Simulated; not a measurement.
# Mo2N on a mismatched substrate

Computed with DFT PBEsol, scalar-relativistic, plane waves, PAW. (420 eV cutoff, 8×8×6 k-mesh, Gaussian smearing of 0.10 eV, no spin polarisation)

The relaxed crystal:

```
CELL_PARAMETERS angstrom
4.21346 0.00000 0.00000
0.00000 4.21346 0.00000
0.00000 0.00000 7.95483
ATOMIC_POSITIONS crystal
Mo 0.00000 0.00000 0.26055
Mo 0.50000 0.00000 0.01055
Mo 0.50000 0.00000 0.48945
Mo 0.50000 0.50000 0.23945
Mo 0.50000 0.50000 0.76055
Mo 0.00000 0.50000 0.51055
Mo 0.00000 0.50000 0.98945
Mo 0.00000 0.00000 0.73945
N 0.00000 0.00000 0.00000
N 0.00000 0.50000 0.25000
N 0.50000 0.50000 0.50000
N 0.50000 0.00000 0.75000
```

The a-b plane is strained alike in both directions, as on a substrate, while c and the atoms relax within the symmetry that the strain leaves. Stress is positive in compression; energies are free energies at the smearing used, per atom. In a metal the modulus and the response of c depend on the k mesh and the smearing, and in simple metals such as Al they can be off by tens of per cent.

```csv
strain (%),c (Å),σ in plane (GPa),ΔE (meV/atom)
-1.5,8.0789,9.21,9.75
+0.0,7.9548,-0.03,0.00
+1.5,7.8248,-7.33,8.40
```

**Question.** Get the biaxial modulus twice, from the stresses and from the energies of the innermost pair.

**Answer.** From stress: M = −Δσ/Δε = (9.21 − (-7.33)) / 0.030 = 551 GPa. Two in-plane directions each store σε/2, so the energy density is Mε²: M = (mean ΔE)/(V ε²) = 9.07 meV / (11.769 Å³ × 0.015²) × 0.16022 GPa Å³/meV = 549 GPa. The two agree.

**Question.** How does c respond, and up to what thickness can a film with 1 % or 2 % misfit stay coherent on a thick substrate?

**Answer.** c answers with ε_c = −1.06 ε. In an isotropic solid that ratio is 2ν/(1 − ν), so ν = r/(2 + r) = 0.35. A film of thickness h stores Mε²h per area, 55.1 mJ/m² per nm at 1 %. The Matthews–Blakeslee balance for pure edge misfit dislocations, h = b/(8πf(1 + ν)) × (ln(h/b) + 1), with b taken as the in-plane vector a = 4.21 Å, solved by iteration, gives 4.1 nm at f = 1 % and 1.3 nm at 2 %. This is an isotropic estimate in which the moduli cancel; the real Burgers vector, glide system, anisotropy and slow kinetics can shift it by a factor of a few, mostly upward.

Mo2N strongly resists in-plane strain, and it does so unevenly: compression by 1.5 % builds up 9.21 GPa and costs 9.75 meV/atom, while the same stretch gives -7.33 GPa and 8.40 meV/atom. This is ordinary anharmonicity, as repulsion between ion cores steepens faster on shortening than bonding weakens on stretching. The stiffness itself fits a metal lattice held together by Mo d–d bonding and reinforced by directional Mo d–N p bonds through the filled octahedra. The c axis moves against the in-plane strain but offsets only about half of the area change, so the cell still shrinks in compression and swells in tension. The empty octahedral sites probably take up part of this relaxation.

The close match of the two moduli shows that stresses and energies are consistent, not that the modulus is accurate. A coherent film is plausible only at nanometre thickness, and at 2 % misfit the limit of 1.3 nm is less than two cells along c, where surface and interface energies can matter as much as the bulk elasticity used here.

Wall time of the runs with 12 atoms in the input, where recorded: PBEsol single point, 54 s on one thread of Arm Neoverse V1; PBEsol cell relaxation (2 runs), 11 min each on one thread of Arm Neoverse N1. Launch command: `dft run input.yaml --threads 1 --pin off --max-ram 2560MiB --backend cpu --events-out ev --progress --plain --runs-dir out`. Each time covers all that its run computed. The hosts were shared, so the times are rough. The program was a development build.
